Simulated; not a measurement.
# ScPt$_{3}$: computed properties

All numbers below come from DFT PBEsol, scalar-relativistic, plane waves, PAW.

Plane waves to 420 eV, a k mesh through Γ of 10×10×10 on the computed 4-atom cell and Gaussian smearing (0.10 eV); no spin polarisation.

The structure is relaxed at this level of theory with its symmetry kept. Whether it is the stable form of this composition wasn't checked.

```cif
data_structure
_symmetry_space_group_name_H-M 'Pm-3m'
_symmetry_Int_Tables_number 221
_cell_length_a 3.9514
_cell_length_b 3.9514
_cell_length_c 3.9514
_cell_angle_alpha 90.000
_cell_angle_beta 90.000
_cell_angle_gamma 90.000
_cell_volume 61.70
loop_
_atom_site_label
_atom_site_type_symbol
_atom_site_symmetry_multiplicity
_atom_site_Wyckoff_symbol
_atom_site_fract_x
_atom_site_fract_y
_atom_site_fract_z
_atom_site_occupancy
Sc1 Sc 1 a 0.00000 0.00000 0.00000 1
Pt1 Pt 3 c 0.00000 0.50000 0.50000 1
```

```json
{"Space group": "Pm-3m (No. 221)", "Volume per atom": "15.42 Å³", "Formation energy from the elements' standard states (uncorrected)": "-1.067 eV/atom", "Kohn–Sham band gap": "none (metal)", "Density of states at the Fermi level": "3.08 states/eV per cell", "Löwdin character within 0.5 eV of the Fermi level": "Pt 5d 78 %, Sc 3d 9 %, unprojected 5 %", "Bulk modulus": "229 GPa", "Its pressure derivative": "5.0", "Bader charges (e)": "Sc (1 in the cell) 1.61, Pt (3 in the cell) -0.54"}
```

Spin-orbit coupling is left out, which matters for the bands of heavy elements.

Cost: 11 of the runs behind this needed 1.6 to 45 s of wall time each (median 7.9 s), on 1 to 4 threads of Arm Neoverse V1 (where recorded). For example: PBEsol single point (8 runs), 6.1 to 45 s each on one thread; PBEsol cell relaxation, 34 s on one thread. The times give a sense of scale, and aren't a controlled comparison. Some hosts were shared, so the times are rough. The program was a development build.
